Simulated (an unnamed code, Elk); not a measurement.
# Code against code: YS (Fm-3m)

```
Y S
1.0
     0.00000    2.74365    2.74365
     2.74365    0.00000    2.74365
     2.74365    2.74365    0.00000
Y S
1 1
Direct
  0.50000 0.50000 0.50000
  0.00000 0.00000 0.00000
```

Cell and positions are as listed in the database, not relaxed. Both programs use PBEsol, scalar-relativistic bands, a 8×8×8 mesh for the density and a 16×16×16 mesh for the levels. Elk 11.2.3 with local patches: APW+lo, RKmax 7.5, extra and conduction local orbitals on the fine mesh. The unnamed code: LAPW with a basis error target of 1 meV/atom.

(1) How do the interband spectra along x compare, as means of ε₂ over windows of 3 eV (independent particles; Gaussian lines of σ = 0.15 eV in the unnamed code, Lorentzian lines of half width 0.11 eV in Elk)?

(2) And the Drude plasma energy along x?

## Answers

(1) 

```tsv
window (eV)	Elk	unnamed code	unnamed code/Elk
3 to 6	4.07	4.09	1.01
6 to 9	6.97	7.21	1.03
9 to 12	2.38	2.32	0.98
12 to 15	1.35	1.35	1.00
15 to 18	0.71	0.70	0.99
18 to 21	0.19	0.16	0.86
21 to 24	0.33	0.31	0.92
24 to 27	1.78	1.87	1.05
```

Lorentzian tails move some weight between windows, most of all next to a gap or a strong peak.

(2) Elk's sum at the mesh points (smearing 0.11 eV) gives 6.55 eV, the unnamed code's at the mesh points (smearing 0.027 eV) 6.40 eV, and a sum over the unnamed code's slopes with each state quadratic over its cell 6.91 eV. Sums at mesh points hang on mesh and smearing, so their spread is mostly sampling and not basis.

Caveats: these sums move with the mesh, by several per cent and more for small sheets.

Wall times with 2 atoms in the input: PBEsol band structure in the unnamed code, 53 s on one thread of Intel Xeon 6975P-C (Granite Rapids). The hosts were shared, and the unnamed code was a development build.
